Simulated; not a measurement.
H in Ca

Level of theory: DFT PBE, scalar-relativistic, plane waves, PAW.

Settings: cutoff 420 eV, Γ-centred mesh 12×12×4 on the computed 4-atom cell, Gaussian smearing of 0.10 eV; no spin polarisation for the host; each changed cell takes a mesh and smearing chosen by its own gap and starts from the host's moments or customary ones, or runs without spin. Cells and atoms are relaxed to the nearest stationary point that keeps the symmetry of their start (forces under 0.02 to 0.04 eV/Å, stress under 0.1 to 0.2 GPa); energies are at zero smearing, without zero-point or thermal terms.

Relaxed host (gap on the mesh 0 eV):

```
Ca
1.0
     3.90221    0.00000    0.00000
    -1.95111    3.37941    0.00000
     0.00000    0.00000   12.80854
Ca
4
Cartesian
  0.0000 0.0000 0.0000
  0.0000 2.2529 3.2021
  0.0000 0.0000 6.4043
  1.9511 1.1265 9.6064
```

Cases: (1) 4 H in a 1×1×1 repeat of the cell, at (0.667 0.333 0.125), (0.333 0.667 0.875), (0.333 0.667 0.625), (0.667 0.333 0.375) in fractions of that repeat, 2.76 Å from the nearest atom of the relaxed host; (2) 1 H in a 2×1×1 repeat of the cell, at (0.333 0.333 0.125) in fractions of that repeat, 2.76 Å from the nearest atom of the relaxed host; (3) 1 H in a 2×1×1 repeat of the cell, at (0.222 0.222 0.354) in fractions of that repeat, 2.39 Å from the nearest atom of the relaxed host; (4) 1 H in a 2×1×1 repeat of the cell, at (0.444 0.444 0.104) in fractions of that repeat, 2.39 Å from the nearest atom of the relaxed host.

The table gives the energy per H taken from half an H2 molecule (negative: uptake is favourable), the swelling and the final surroundings.

```csv
case,formula,energy per H (eV),ΔV (%),principal strains (%),nearest host atoms of the first H
1,CaH,-0.49,-14.4,-4.2 -4.2 -6.7,3 (Ca) from 2.41 Å
2,Ca8H,-0.48,-2.8,-0.6 -1.0 -1.2,6 (Ca) from 2.66 Å
3,Ca8H,-0.48,-2.7,-0.6 -1.0 -1.2,6 (Ca) from 2.64 Å
4,Ca8H,-0.48,-2.8,-0.4 -0.6 -1.8,6 (Ca) from 2.62 Å
```

Each ion keeps what symmetry its start has, so a lower place off a symmetric site can be missed, above all for H.

Relaxed structure of case 1, the lowest per ion:

```cif
data_structure
_symmetry_space_group_name_H-M 'P 1'
_symmetry_Int_Tables_number 1
_cell_length_a 3.7384
_cell_length_b 3.7384
_cell_length_c 11.9479
_cell_angle_alpha 90.000
_cell_angle_beta 90.000
_cell_angle_gamma 120.000
_cell_volume 144.61
loop_
_atom_site_label
_atom_site_type_symbol
_atom_site_fract_x
_atom_site_fract_y
_atom_site_fract_z
_atom_site_occupancy
Ca1 Ca 0.00000 0.00000 0.00000 1
Ca2 Ca 0.33333 0.66667 0.25000 1
Ca3 Ca 0.00000 0.00000 0.50000 1
Ca4 Ca 0.66667 0.33333 0.75000 1
H1 H 0.66667 0.33333 0.08997 1
H2 H 0.33333 0.66667 0.91003 1
H3 H 0.33333 0.66667 0.58997 1
H4 H 0.66667 0.33333 0.41003 1
```

This form of Ca, the host, isn't the element's usual structure.

Cost: 5 runs of about 22 core-minutes in all, on AMD EPYC 7B13 (Zen 3) (shared hosts).